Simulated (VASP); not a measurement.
**B2W: equation of state with r2SCAN**

The system is B2W.

```
W B
1.0
     3.00616    0.00000    0.00000
    -1.50308    2.60341    0.00000
     0.00000    0.00000    3.36484
W B
1 2
Direct
  0.00000 0.00000 0.00000
  0.66667 0.33333 0.50000
  0.33333 0.66667 0.50000
```

```json
{
 "Program": "VASP 6.6.1",
 "Task": "equation of state",
 "Functional": "r2SCAN",
 "Potentials or basis": "VASP PAW PBE potentials, release 64 (W_sv, B)",
 "Cutoff": "520 eV",
 "k mesh": "8 × 8 × 8",
 "Occupations": "fermi-dirac, width 0.05 eV",
 "Spin": "no spin polarisation"
}
```

| Property | Result |
| --- | --- |
| Equilibrium volume | 8.78 Å³/atom |
| Bulk modulus at fixed shape and positions | 337 GPa |
| Pressure derivative of the bulk modulus | 4.1 (rough: it moves with the points fitted) |

Energy against volume, from the lowest point:
| volume (Å³/atom) | energy (meV/atom) |
| --- | --- |
| 8.427 | 16.23 |
| 8.603 | 4.01 |
| 8.778 | 0.00 |
| 8.954 | 3.40 |
| 9.129 | 13.49 |

All runs of the series together: 3.3 min on 1 thread of Intel(R) Xeon(R) 6975P-C (Granite Rapids) (shared host).

Caveat: the cell was scaled at fixed shape and fractional positions, which overstates the stiffness of a crystal with free parameters, most of all of layers and chains; the PAW data sets were made with another functional, which shifts forces and pressure a little. The run has no spin-orbit coupling, so splittings on W are missing.
